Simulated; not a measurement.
# Point defect: Se on a Si site in Si

These are results of an electronic-structure code, DFT PBE, scalar-relativistic, plane waves, PAW, not measurements. Settings: 420 eV cutoff, 2×2×2 k-mesh, Gaussian smearing of 0.01 eV, collinear spin in charge +1 alone.

Host crystal, relaxed:

```
CELL_PARAMETERS angstrom
0.00000 2.73505 2.73505
2.73505 0.00000 2.73505
2.73505 2.73505 0.00000
ATOMIC_POSITIONS crystal
Si 0.75000 0.75000 0.75000
Si 0.50000 0.50000 0.50000
```

Supercell of 16 atoms, rows in host cell vectors: 0 -2 2; 0 0 2; -2 0 2. Atoms relax at the host's cell from a start displaced at random by 0.06 Å near the defect, so other minima may exist. The cell is small, so energies carry finite-size errors of tenths of an eV. The host's Kohn–Sham gap is 0.61 eV. Atoms are taken from and returned to the elements' standard states. Charged cells are corrected for image charges with the computed static dielectric tensor (mean 13.0) and aligned with the host's potential at far atoms (alignment terms reach 0.60 eV; the program doubts the alignment in some charges, where it is up to 0.60 eV). No band-filling term is added, and the Fermi level counts from the host's valence band top.

Starting moments were lost in some runs.

Defect: Se on a Si site at (0.750, 0.750, 0.750) of the host cell.

(1) What is the formation energy of the neutral defect?

(2) Does the neutral defect carry a moment, and how do its surroundings relax?

(3) Charges +2, +1, 0 were computed. Which is stable where in the gap?

Results:

(1) 0.54 eV.

(2) The neutral run had no spin polarisation, so a moment wasn't tested. The nearest neighbours before are 4 Si at 2.37 Å; after relaxation the atoms near the site are 1 Si at 2.53 Å, 1 Si at 2.54 Å, 1 Si at 2.55 Å, 1 Si at 2.56 Å; the largest move is 0.19 Å.

(3) Among the charges computed the stable one is +1 at the valence band top, changing to 0 at 0.41 eV. In charge +2 the extra carrier would gain by moving to a band edge of the host, so it isn't bound in the gap. In charge +1, 0 the cell has partly filled bands: a level of the defect may be part filled, the carrier may sit in the host's bands, or levels may cross between the k points, so transitions that involve it are doubtful. Levels between neighbouring charges: (+2/+1) -0.64 eV, (+1/0) 0.41 eV.

Cost: 4 runs of about 6.8 core-minutes in all, on Intel Xeon Processor @ 2.10GHz (Emerald Rapids) (shared hosts).